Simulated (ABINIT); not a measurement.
Crystal: TiO.

```
Ti O
1.0
     3.03100    0.00000    0.00000
    -1.51550    2.62492    0.00000
     0.00000    0.00000    3.23770
Ti O
1 1
Direct
  0.66667 0.33333 0.00000
  0.00000 0.00000 0.50000
```

| Item | Value |
| --- | --- |
| Program | ABINIT 10.8.3 (patched build) |
| Task | single point |
| Functional | PBEsol |
| Potentials or basis | PseudoDojo NC SR PBEsol v0.4.1 standard |
| Cutoff | 1143 eV |
| k mesh | 10 × 10 × 8 |
| Occupations | fermi-dirac, width 0.05 eV |
| Spin | no spin polarisation |

On this cell: pressure -40.6 GPa; largest force under 0.003 eV/Å; band gap on the k mesh none (metal or under the smearing width).

The same run follows on a disturbed copy (atoms moved at random, drawn with an rms of 0.05 Å):

```
Ti O
1.0
     3.03100    0.00000    0.00000
    -1.51550    2.62492    0.00000
     0.00000    0.00000    3.23770
Ti O
1 1
Direct
  0.67071 0.35318 0.99238
  0.00214 0.99605 0.49966
```

**Question.** What does the disturbed cell give?

**Answer.** The energy (extrapolated to zero smearing) moves by +1.7 meV/atom; pressure -40.4 GPa; largest force 0.105 eV/Å; band gap on the k mesh 0.15 eV, direct.

Forces on the atoms (eV/Å):
```
Ti   0.049 -0.092 -0.016
O   -0.049  0.092  0.016
```

Stress tensor (GPa, compression positive):
```
-31.97  -1.00   0.05
 -1.00 -35.56  -0.13
  0.05  -0.13 -53.58
```

Caveats: the pressure on the cell as given is tens of GPa (some runs); semilocal functionals often make such compounds metallic where correlation or magnetic order opens a gap, which also shifts bond lengths (some runs); the cell as given lies far from equilibrium (some runs).

A k mesh can miss the band edges.

Of two timed runs behind this (PBEsol single point; inputs of 2 atoms), the shorter took 62 s of wall time and the longer 6.3 min, on one thread of Arm Neoverse V2. Launch command: `abinit run.abi > log 2>&1`. The hosts were shared with other jobs, which can slow a run.
